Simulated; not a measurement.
# TaN: energy less free atoms and pressure against volume scale

Results calculated with an electronic-structure code, not measured. Periodic Kohn-Sham DFT of a crystal at fixed atoms, scaled to volume_scale times the given cell; pressure positive in compression, energy less spherical unpolarised free atoms, largest_vzz the field gradient of largest size among the nuclei.

The cell before it is scaled or strained (space group P6_3/mmc, No. 194):
```
TaN
1.0
      3.0480     0.0000     0.0000
     -1.5240     2.6396     0.0000
      0.0000     0.0000     4.9180
Ta N
2 2
Direct
  0.00000 0.00000 0.00000
  0.00000 0.00000 0.50000
  0.33333 0.66667 0.25000
  0.66667 0.33333 0.75000
```

Settings of every row: method all-electron LAPW; functional PBE; relativity scalar; k mesh 9x9x5; filling fermi-dirac; smearing width 0.01 eV; basis error target 0.5 meV/atom; nucleus gaussian.

Atom start moment: 0 on all atoms.

Limits: all rows lie far from zero pressure; cell far from its zero-pressure volume; no spin-orbit coupling on heavy atoms.

```csv
row,volume scale,V (Å³/atom),energy less free atoms (eV/atom),pressure (GPa)
1,0.94,9.298,-9.0233,95.934
2,0.96,9.496,-9.1334,82.502
3,0.98,9.694,?,?
4,0.99,9.793,-9.2692,64.594
5,1,9.892,-9.3074,59.163
6,1.01,9.991,-9.3423,53.982
7,1.02,10.09,-9.3741,49.038
8,1.04,10.288,-9.4289,39.822
9,1.06,10.485,-9.4728,31.432
```

Question: what energy less free atoms and pressure should row 3 give?

Worked fit of energy less free atoms. Take u = (V_r/V)^(2/3) − 1 with V_r = 9.9415 Å³ an atom, which is twice the finite (Eulerian) strain; such expansions in the strain, on which the Birch-Murnaghan equation of state is built, carry the rest volume and the bulk modulus. The shown rows have u = 0.04562, 0.03104, 0.01008, 0.00333, -0.00331, -0.00984, -0.02258, -0.03486. Least squares give energy less free atoms = −9.32522 + 5.2565 × u + 29.565 × u² + 6.2 × u³ eV/atom; a parabola predicts inner rows, each left out in turn, worse (root mean square 9.7e-05 against 2.2e-05 eV/atom). All shown rows lie on it to the printed digit. The withheld row has u = 0.01695, so the fit gives −9.32522 + 5.2565 × (0.01695) + 29.565 × (0.01695)² + 6.2 × (0.01695)³ = -9.2276 eV/atom.

The calculation gave -9.2276 eV/atom. The fit meets it to the printed digit.

Worked fit of pressure. Take u = (V_r/V)^(2/3) − 1 with V_r = 9.9415 Å³ an atom, which is twice the finite (Eulerian) strain; such expansions in the strain, on which the Birch-Murnaghan equation of state is built, carry the rest volume and the bulk modulus. The shown rows have u = 0.04562, 0.03104, 0.01008, 0.00333, -0.00331, -0.00984, -0.02258, -0.03486. Least squares give pressure = 56.5477 + 780.079 × u + 1761.31 × u² + 1415 × u³ GPa; a parabola predicts inner rows, each left out in turn, worse (root mean square 0.022 against 0.0056 GPa). The rows lie off it by -0.001, 0.001, 0.003, -0.002, -0.003, -0.003, 0.007, -0.003 (root mean square 0.0034 GPa). The withheld row has u = 0.01695, so the fit gives 56.5477 + 780.079 × (0.01695) + 1761.31 × (0.01695)² + 1415 × (0.01695)³ = 70.283 GPa.

The calculation gave 70.286 GPa. The fit lies 0.003 GPa (0.0047 % of the column's range) below it; its largest miss of a shown row is 0.007 GPa.

Timing: 9 timed runs behind this (inputs of 4 atoms) took 72 to 93 s of wall time each (median 75 s), on one thread of various Arm Neoverse and Intel Xeon processors. Launch command: `dft run input.yaml --threads 1 --pin off --max-ram 4096MiB --backend cpu --events-out ev --progress --plain --runs-dir out`. The hosts were shared, and the program was a development build.
